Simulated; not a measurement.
# YN: the effect of functional

The system is YN.

```
CELL_PARAMETERS angstrom
0.00000 2.63022 2.63022
2.63022 0.00000 2.63022
2.63022 2.63022 0.00000
ATOMIC_POSITIONS crystal
Y 0.00000 0.00000 0.00000
N 0.25000 0.25000 0.25000
```

The cell comes from a database or a generator and needn't be the stable form of this composition.

The cell isn't the ideal one: volume scaled by 0.98.

Alike in all runs:

| Quantity | Value |
| --- | --- |
| Program | unnamed code |
| Task | single point |
| Potentials or basis | all-electron LAPW, scalar-relativistic |
| Basis error allowed | 0.001 eV/atom |
| k mesh | 9 × 9 × 9 |
| Occupations | fermi-dirac, width 0.05 eV |
| Spin | no spin polarisation |

Question: One run gave: gap on the mesh 2.05 eV; pressure -2.2 GPa. Which functional did it use?
A. PBEsol
B. r2SCAN
C. LDA

Answer: A.

| functional | cutoff | gap on the mesh (eV) | pressure (GPa) |
| --- | --- | --- | --- |
| LDA | 277 eV (chosen from the basis error) | 2.07 | -5.0 |
| PBEsol | 278 eV (chosen from the basis error) | 2.05 | -2.2 |
| r2SCAN | 277 eV (chosen from the basis error) | 2.59 | 0.5 |

Caveats: an odd mesh through Γ misses points on the zone boundary, where band edges often lie.

Wall times with 2 atoms in the input: PBEsol single point, 15 s; LDA single point, 15 s; r2SCAN single point, 17 s. They ran on one thread of Arm Neoverse V1. The times give a sense of scale, and aren't a controlled comparison. The hosts were shared, so the times are rough. The program was a development build.
